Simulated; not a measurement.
Runs of the program on TiSi2. The structure is orthorhombic, space group Cmcm (No. 63). The conventional cell has a = 3.530 Å, b = 13.519 Å, c = 3.565 Å, α = 90.00°, β = 90.00°, γ = 90.00°. Around Ti (site symmetry m2m) lie 10 Si at 2.58 to 2.81 Å. Around Si (site symmetry m2m) lie 4 Si at 2.51 Å and 4 Ti at 2.66 to 2.67 Å. Si (site symmetry m2m) is surrounded by 2 Si at 2.38 Å and 4 Ti at 2.58 Å. The cell comes from a database or a generator and needn't be the stable form of this composition.

```tsv
task	level	cutoff (eV)	basis error allowed	gap on the mesh (eV)	pressure (GPa)	largest force (eV/Å)
phonons	PBEsol	227	0.002 eV/atom	none	-	0.20
single point	PBEsol	231	0.001 eV/atom	none	(b)	0.20
band structure	r2SCAN	212	0.002 eV/atom	-	(a)	0.02
band structure	LDA	212	0.002 eV/atom	-	-5.4	0.11
```

Alike in all rows: potentials or basis all-electron LAPW, scalar-relativistic; no spin polarisation; cell as given; k mesh 8 × 8 × 8; smearing fermi-dirac 0.05 eV.

Question: Fill in the values left out.

Answer: (a) -0.2; (b) -2.2.

Caveats: a metal's response needs a denser mesh (some runs).

A k mesh can miss the band edges.

A gap of «none» marks a metal or a gap under the smearing width.

Not every run made on this cell is shown here.

Wall time of the runs: r2SCAN band structure (6 atoms), 32 s; LDA band structure (6 atoms), 33 s; PBEsol single point (6 atoms), 36 s; PBEsol phonon run, 25 min. They ran on 4 threads of various Arm Neoverse and Intel Xeon processors. Each time covers all that its run computed. The hosts were shared with other jobs. The program was a development build.
